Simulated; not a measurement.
The system is P2Pd.

```xyz
6
Lattice="3.4450 -2.9287 0.0000 3.4450 2.9287 0.0000 -3.0908 0.0000 5.0035" Properties=species:S:1:pos:R:3 pbc="T T T"
Pd    1.7225    1.4644    0.0000
Pd    0.1771   -1.4644    2.5018
P     3.5510   -0.7295    3.3324
P    -1.2972   -0.7295    4.1729
P     5.0964    0.7295    0.8306
P     0.2482    0.7295    1.6711
```

The cell comes from a database or a generator and needn't be the stable form of this composition.

```yaml
Program: an electronic-structure code
Task: single point
Functional: PBE
Potentials_or_basis: built-in PAW
Cutoff: "420 eV (not typed: the program's choice for these potentials)"
k_mesh: 7 × 7 × 6
Occupations: fermi-dirac, width 0.05 eV
Spin: no spin polarisation
```

On this cell: pressure 2.4 GPa; largest force 0.181 eV/Å; band gap on the k mesh 0.45 eV, indirect (least direct gap 0.78 eV).

The same run follows on a disturbed copy (atoms moved at random, drawn with an rms of 0.05 Å):

```
Pd P
1.0
     3.44501   -2.92873    0.00000
     3.44501    2.92873    0.00000
    -3.09077    0.00000    5.00352
Pd P
2 4
Direct
  0.00769 0.49434 0.00381
  0.50816 0.99341 0.50229
  0.93667 0.70028 0.66553
  0.31696 0.05735 0.83519
  0.67194 0.93395 0.15603
  0.05140 0.30824 0.32976
```

What changes?

The energy moves by +22.3 meV/atom; pressure 2.9 GPa; largest force 1.485 eV/Å; band gap on the k mesh 0.45 eV, indirect (least direct gap 0.80 eV).

Forces on the atoms (eV/Å):
```
Pd   0.276  0.626 -0.360
Pd  -0.048  1.089 -0.377
P   -0.626 -0.830  0.231
P    0.358  0.721 -0.561
P    0.093 -1.192  0.880
P   -0.053 -0.414  0.188
```

Stress tensor (GPa, compression positive):
```
 2.25 -0.22 -0.57
-0.22  3.19 -2.10
-0.57 -2.10  3.16
```

Caveats: odd divisions of the mesh miss points on the zone boundary, where band edges often lie, so the gap on the mesh can be too wide.

A k mesh can miss the band edges.

Of two timed runs behind this (PBE single point; inputs of 6 atoms), the shorter took 6.6 s of wall time and the longer 19 s, on 2 threads of Arm Neoverse V2. Launch command: `dft run input.yaml --threads 2 --pin off --max-ram 5120MiB --backend cpu --events-out ev --progress --plain --runs-dir out`. The hosts were shared, and the program was a development build.
